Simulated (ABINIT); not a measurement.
Wanted: the native input for an ABINIT 10.8.3 (patched build) run.

| Quantity | Value |
| --- | --- |
| Task | band structure |
| Functional | PBEsol |
| Potentials or basis | JTH PAW PBE v2.0 |
| Cutoff | 707 eV |
| k mesh | 10 × 10 × 7 |
| Occupations | fermi-dirac, width 0.05 eV |
| Spin | no spin polarisation |
| Fine-grid cutoff | 1306.15 eV |

The system is WN2.

```xyz
3
Lattice="2.9164 0.0000 0.0000 -1.4582 2.5257 0.0000 0.0000 0.0000 3.9011" Properties=species:S:1:pos:R:3 pbc="T T T"
W     1.4582    0.8419    1.9506
N     0.0000    0.0000    0.7090
N     0.0000    0.0000    3.1921
```

The cell comes from a database or a generator and needn't be the stable form of this composition.

One way to write it, as run:

run.abi

```
# Datasets: ground state, then fixed potential
ndtset 2

# Pseudopotentials
pp_dirpath "./"
pseudos "W.GGA_PBE-JTH.xml, N.GGA_PBE-JTH.xml"

# Structure
acell 3*1.0 Angstrom
rprim
     2.9164117219     0.0000000000     0.0000000000
    -1.4582058609     2.5256866390     0.0000000000
     0.0000000000     0.0000000000     3.9011087300
ntypat 2
znucl 74 7
natom 3
typat 1 2 2
xred
     0.6666666667     0.3333333333     0.5000000000
     0.0000000000     0.0000000000     0.1817509600
     0.0000000000     0.0000000000     0.8182490400

# Plane-wave basis
ecut 707.496042 eV
pawecutdg 48.0
pawxcdev 0

# Exchange and correlation
ixc -116133

# Bands and occupations
occopt 3
tsmear 0.05 eV

# SCF cycle
nstep 100

# Output
iomode 3
prtwf 0
prteig 0
prtebands 0
enunit 1
prtden1 1

# Dataset 1
kptopt1 1
ngkpt1 10 10 7
nshiftk1 1
shiftk1 0.0 0.0 0.0
nband1 16
tolvrs1 1.0e-9

# Dataset 2: bands along G-M-K-G-A-L-H-A
iscf2 -2
getden2 1
nband2 22
nbdbuf2 4
tolwfr2 1.0e-11
kptopt2 -7
ndivsm2 8
prteig2 1
kptbounds2
     0.0000000000     0.0000000000     0.0000000000
     0.5000000000     0.0000000000     0.0000000000
     0.3333333333     0.3333333333     0.0000000000
     0.0000000000     0.0000000000     0.0000000000
     0.0000000000     0.0000000000     0.5000000000
     0.5000000000     0.0000000000     0.5000000000
     0.3333333333     0.3333333333     0.5000000000
     0.0000000000     0.0000000000     0.5000000000
```

Potentials or basis: JTH PAW PBE v2.0.

Launch:

```bash
$ abinit run.abi > log 2>&1
```

Results of the run:

| Item | Value |
| --- | --- |
| Pressure | -4.9 GPa |
| Largest force | 0.104 eV/Å |
| Band gap along the path | 1.09 eV, indirect (least direct gap 1.40 eV) |
| Valence electrons inside the program's atomic spheres | W 11.96; N 2.56 |

Caveat: the PAW data sets were made with another functional, which shifts forces and pressure a little; spin-orbit coupling is left out, which moves the levels of the heavy elements.

Run time: 2.2 min on 1 thread of Intel(R) Xeon(R) Platinum 8259CL CPU @ 2.50GHz (Skylake/Cascade Lake), on a shared host, peak memory 0.13 GiB.
